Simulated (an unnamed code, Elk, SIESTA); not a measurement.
**InPd: programs and potentials compared**

```xyz
2
Lattice="3.2719 0.0000 0.0000 0.0000 3.2719 0.0000 0.0000 0.0000 3.2719" Properties=species:S:1:pos:R:3 pbc="T T T"
In    0.0000    0.0000    0.0000
Pd    1.6359    1.6359    1.6359
```

The cell comes from a database or a generator and needn't be the stable form of this composition.

Alike in all runs: task equation of state; functional PBEsol; k mesh 8 × 8 × 8; occupations fermi-dirac, width 0.05 eV; no spin polarisation; no spin-orbit coupling.

| program and potentials | plane-wave cutoff (eV) | notes | equilibrium volume (Å³/atom) | bulk modulus (GPa) |
| --- | --- | --- | --- | --- |
| SIESTA, files PseudoDojo sr-pbesol-0.4.1-standard, DZP (energy shift 0.003 Ry; two zetas on semicore shells) | - | atomic basis | 17.20 | 145.3 |
| Elk, all-electron APW+lo, large basis | - | - | 17.11 | 138.6 |
| unnamed code, all-electron LAPW, scalar-relativistic | - | - | 17.12 | 138.2 |

The equilibrium volume spans 17.11 (Elk, all-electron APW+lo, large basis) to 17.20 Å³/atom (SIESTA, files PseudoDojo sr-pbesol-0.4.1-standard, DZP (energy shift 0.003 Ry; two zetas on semicore shells)), with all-electron results at 17.11 to 17.12. The bulk modulus spans 138.2 (unnamed code, all-electron LAPW, scalar-relativistic) to 145.3 GPa (SIESTA, files PseudoDojo sr-pbesol-0.4.1-standard, DZP (energy shift 0.003 Ry; two zetas on semicore shells)), with all-electron results at 138.2 to 138.6. Rows in atomic bases carry the error of their basis and grid, which can be large. For a metal such a mesh isn't converged, which the comparison doesn't need.

Differences between rows come from potentials, basis sets and numerical settings, since the functional is the same but for its coding. Runs on potential files found faulty are left out.

Wall-clock times with 2 atoms in the input: PBEsol equation of state in the unnamed code, 2.3 min on one thread of Arm Neoverse N1. The hosts were shared, so the times are rough. The unnamed code was a development build.
